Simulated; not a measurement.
# CsPbF3: a trigonal deformation path

One table from this session's results is given with a row withheld; the runs are named, their logs left out.

Computed with an electronic-structure code (DFT PBEsol, scalar-relativistic, plane waves, PAW, unless a step's input says otherwise).

**The system as given**

Symmetry: Pm-3m, No. 221, cubic system. Conventional cell: a = 4.775 Å, b = 4.775 Å, c = 4.775 Å, α = 90.00°, β = 90.00°, γ = 90.00°. Around Cs (site symmetry m-3m) lie 12 F at 3.38 Å. Pb (site symmetry m-3m) has 6 F at 2.39 Å as nearest neighbours. F (site symmetry 4/mmm) is surrounded by 2 Pb at 2.39 Å and 4 Cs at 3.38 Å.

Coordinates:

```cif
data_structure
_symmetry_space_group_name_H-M 'Pm-3m'
_symmetry_Int_Tables_number 221
_cell_length_a 4.7748
_cell_length_b 4.7748
_cell_length_c 4.7748
_cell_angle_alpha 90.000
_cell_angle_beta 90.000
_cell_angle_gamma 90.000
_cell_volume 108.86
loop_
_atom_site_label
_atom_site_type_symbol
_atom_site_symmetry_multiplicity
_atom_site_Wyckoff_symbol
_atom_site_fract_x
_atom_site_fract_y
_atom_site_fract_z
_atom_site_occupancy
Cs1 Cs 1 b 0.50000 0.50000 0.50000 1
Pb1 Pb 1 a 0.00000 0.00000 0.00000 1
F1 F 3 d 0.50000 0.00000 0.00000 1
```

Source of the structure: the Crystallography Open Database.

Set-up of the first run:

The input, input.yaml:

```yaml
crystal:
  lattice:
    - [4.7748, 0.0, 0.0]
    - [0.0, 4.7748, 0.0]
    - [0.0, 0.0, 4.7748]
  atoms:
    - { symbol: Cs, position: [0.5, 0.5, 0.5] }
    - { symbol: Pb, position: [0.0, 0.0, 0.0] }
    - { symbol: F, position: [0.5, 0.0, 0.0] }
    - { symbol: F, position: [0.0, 0.5, 0.0] }
    - { symbol: F, position: [0.0, 0.0, 0.5] }
basis:
  ecutwfc: 420
kpoints:
  mp_grid: { grid: [4, 4, 4] }
hamiltonian:
  xc: pbesol
scf:
  occupations: { method: gaussian, width: 0.1 }
output:
  forces: true
  stress: true
  eigenvalues: true
```

Among the steps run: Quick check of gap, pressure and forces; Zero of the scan; At ρ = 0.500; Point ρ = 2.000; Point ρ = 0.710; Point ρ = 1.410; ρ = 0.600; ρ = 0.850; Point ρ = 1.200; At ρ = 1.700; At ρ = 0.930; ρ = 1.080.

One table of the session follows, with a row left open; its other results are not shown here.

The scan, with free energies counted from the undisturbed cell:

| ρ | ΔE (meV/atom) | pressure (GPa) | gap on the mesh (eV) |
| --- | --- | --- | --- |
| 0.500 | 1032.6 | 6.9 | 1.54 |
| 0.600 | 409.8 | 1.3 | 1.40 |
| 0.710 | ? | ? | ? |
| 0.850 | 26.5 | 0.9 | 1.92 |
| 0.930 | 4.9 | 1.1 | 2.21 |
| 1.000 | 0.0 | 1.2 | 2.50 |
| 1.080 | 5.1 | 1.1 | 2.37 |
| 1.200 | 28.8 | 0.7 | 2.29 |
| 1.410 | 110.9 | -0.1 | 2.40 |
| 1.700 | 315.2 | -0.5 | 2.76 |
| 2.000 | 638.1 | 0.8 | 1.66 |

**Question.** Estimate the row for ρ = 0.710.

Worked estimate for «ΔE (meV/atom)». A straight line through the neighbours (0.600, 409.8) and (0.850, 26.5) gives 409.8 + (26.5 − 409.8) × (0.710 − 0.600) / (0.850 − 0.600) = 241.1; a parabola fitted to 4 rows on both sides gives 97.8.

**Answer.** ΔE (meV/atom): 145.0; pressure (GPa): 0.4; gap on the mesh (eV): 1.52. In «ΔE (meV/atom)» the line misses by +96.1 and the parabola by -47.2.

Cost: 12 of the runs behind this (PBEsol single point; inputs of 5 atoms) took 1.3 to 5.2 s of wall time each (median 4.4 s), on 1 to 4 threads of Intel Xeon at 2.7 GHz (where recorded). Some hosts were shared with other jobs. The program was a development build.
